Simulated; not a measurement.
# Pb on a Si site in SiC

All numbers below come from DFT PBE, scalar-relativistic, plane waves, PAW. Run with 420 eV cutoff, 2×2×2 k-mesh, shifted by half a step, Gaussian smearing of 0.01 eV, collinear spin in charge +1, -1 alone.

Host crystal, relaxed:

```
Si C
1.0
     0.00000    2.18986    2.18986
     2.18986    0.00000    2.18986
     2.18986    2.18986    0.00000
Si C
1 1
Direct
  0.25000 0.25000 0.25000
  0.00000 0.00000 0.00000
```

Supercell of 32 atoms, rows in host cell vectors: 3 -1 -1; -1 3 -1; -1 -1 3. Atoms relax at the host's cell from a start displaced at random by 0.05 Å near the defect, so other minima may exist. The cell is small, so energies carry finite-size errors of tenths of an eV. The host's Kohn–Sham gap is 1.37 eV. Atoms are taken from and returned to the elements' standard states. Charged cells are corrected for image charges with the computed static dielectric tensor (mean 10.4) and aligned with the host's potential at far atoms (alignment terms reach 0.92 eV; the program doubts the alignment in some charges, where it is up to 0.92 eV). No band-filling term is added, and the Fermi level counts from the host's valence band top.

Spin-orbit coupling is left out, which matters for the bands and energies of heavy elements.

Defect: Pb on a Si site set at (0.250, 0.250, 0.250) of the host cell. Before relaxation its nearest neighbours are 4 C at 1.90 Å.

```tsv
charge	E_f at the valence band top (eV)	over the neutral state (eV)	moment (μB)	largest move (Å)	atoms near the site
+1	5.57	0.58	0.50	0.28	3 C at 2.16 Å, 1 C at 2.18 Å
0	4.99	0.00	0.00	0.26	4 C at 2.16 Å
-1	7.15	2.16	0.50	0.26	4 C at 2.16 Å
```

Among the charges computed the stable one is 0 at the valence band top and stays so across the gap. In charge +1, -1 the extra carrier would gain by moving to a band edge of the host, so it isn't bound in the gap. In charge +1, -1 the cell has partly filled bands: a level of the defect may be part filled, the carrier may sit in the host's bands, or levels may cross between the k points, so transitions that involve it are doubtful. Without the alignment that the program doubts, the level (+1/0) would lie at 0.17 eV, inside the gap, so these runs don't decide whether the defect changes charge there. Fractional moments come from partly filled bands of the small cell.

Timing: 7 of the runs behind this needed 1.4 s to 2.3 min of wall time each (median 3.5 s), on 1 to 4 threads of Arm Neoverse V1 (where recorded). Among them: PBE single point, 2.5 s on 4 threads; PBE relaxation (3 runs), 38 s to 2.3 min each on 4 threads. Launch command of the longest: `dft run input.yaml --threads 4 --pin off --max-ram 10240MiB --backend cpu --events-out ev --progress --plain --runs-dir out`. Each time covers all that its run computed. Some machines were shared, and the program was a development build.
